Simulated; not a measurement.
**CaO with phosphorus replacing O — gradients around a point defect**

Defect: phosphorus replacing O, cell charge -1, 54 atoms; a supercell of CaO (rock salt type, Fm-3m) built from a COD entry, with all atoms left at the host's positions.

Space group Fm-3m (No. 225); a = 14.4390 Å.

```
site  Wyckoff  site symmetry       x       y       z
 Ca1      32f            .3m  0.3333  0.8333  0.8333
 Ca2      24e           4m.m  0.5000  0.0000  0.8333
 Ca6      48h           m.m2  0.8333  0.1667  0.0000
Ca27       4a           m-3m  0.0000  0.5000  0.5000
   P       4b           m-3m  0.5000  0.0000  0.0000
 O29      48i           m.m2  0.6667  0.1667  0.0000
 O32      32f            .3m  0.8333  0.1667  0.1667
 O42      24e           4m.m  0.0000  0.5000  0.3333
```

One atom of each set is listed; the run and its k-mesh use a cell of 54 atoms with edges of 10.21, 10.21, 10.21 Å.

The numbers come from a DFT calculation (PBE, plane waves and PAW, scalar-relativistic, 420 eV cutoff, Γ-centred 2×2×2 k-points, Fermi–Dirac smearing 0.01 eV, cell charge -1).

C_Q = eQV_zz/h, which is 24.18 MHz for Q = 1 b and V_zz = 10²¹ V/m²; η = (V_xx − V_yy)/V_zz.

Moments used: Q(43Ca) = -40.80 mb; Q(17O) = -25.58 mb. A dash for C_Q marks nuclei without such a moment.

Problem. What gradients do the nuclei at and around the defect feel?

Solution. The run is not spin-polarised.

```csv
site,atoms alike,distance (Å),V_zz (10²¹ V/m²),η,C_Q (MHz)
P,1,0.00,0.00,–,–
Ca2,6,2.41,-3.38,0.00,3.33
O29,12,3.40,-0.43,0.62,0.268
Ca1,8,4.17,-0.044,0.00,0.043
O42,6,4.81,-0.32,0.00,0.195
Ca6,12,5.38,0.23,0.28,-0.229
O32,8,5.89,0.098,0.00,-0.061
Ca27,1,7.22,0.00,–,0
```

In the pure host every site is cubic and has no gradient, so all of these come from the defect and its images; values under about 0.05 can also be numerical noise.

The impurity has 6 Ca at 2.41 Å.

The defect repeats with the cell of 54 atoms, so it feels its images. Ca6, O32 and Ca27 lie about as near to a second image as to the first, so V_zz and η there (zeros too) aren't those beside a lone defect. A uniform background compensates the cell's charge. The neighbours have not yet relaxed around the defect (largest force 2.6 eV/Å), and relaxing can change the values around it severalfold.

The run took 78 s of wall time (77 s of CPU time) and 1.5 GiB at its peak, on 1 thread of Intel Xeon Platinum 8375C CPU @ 2.90GHz (Ice Lake) (x86_64; 4 cores open to the job, memory cap 3.0 GiB, no GPU), a shared host with a load of 1.3 a core.
